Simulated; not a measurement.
# Ti₂C: what symmetry allows forces and stress to be

```yaml
crystal:
  lattice:
    - [1.54865, 0.89411, 4.40537]
    - [-1.54865, 0.89411, 4.40537]
    - [0.00000, -1.78822, 4.40537]
  atoms:
    - { symbol: Ti, position: [0.25209, 0.25209, 0.25209] }
    - { symbol: Ti, position: [0.73984, 0.73984, 0.73984] }
    - { symbol: C, position: [0.50807, 0.50807, 0.50807] }
```

Computed with an electronic-structure code, DFT PBE, scalar-relativistic, plane waves, PAW.

Cutoff 420 eV; k points 15×15×15 on the computed 3-atom cell (Γ-centred); Gaussian smearing, width 0.10 eV; no spin polarisation.

This distorted cell has space group R3m, with 6 operations.

Task: Without a calculation: in which directions can each atom feel a force?

Result: A force must be left unchanged by every operation that keeps its atom in place, so it lies in the space that those operations leave fixed. Atoms that the group maps onto each other feel forces of one size.
```
atom site symmetry operations at the site equivalent to atom allowed force (Cartesian)
 Ti1             3m                       6                   1   along (0.00, 0.00, 1.00)
 Ti2             3m                       6                   2   along (0.00, 0.00, 1.00)
  C3             3m                       6                   3   along (0.00, 0.00, 1.00)
```

That leaves 3 independent force components of 9, tied by 1 condition that the forces sum to zero, so 2 remain. A relaxation in this cell that keeps the symmetry moves the atoms in these directions alone.

Task: And the stress tensor?

Result: It must be invariant under the point group, which leaves 2 independent components: yz, xz, xy vanish; xx = yy.

Task: Do the computed values obey this?

Result: Yes. Forces (eV/Å):
```
Ti1  0.000  0.000 -1.321
Ti2  0.000  0.000  2.686
C3   0.000  0.000 -1.364
```

Stress (GPa, compression positive, xx yy zz yz xz xy): 5.03 5.03 11.64 0.00 0.00 0.00. The program imposes the same operations on density, forces and stress, so this confirms the analysis and is no independent test of the calculation.

The PBE single point behind this (3 atoms in its input) took 33 s (wall time) on one thread (processor not recorded). The command was `dft run input.yaml --threads 1 --pin off --max-ram 1331MiB --backend cpu --events-out ev --progress --plain --runs-dir out`. The program was a development build.
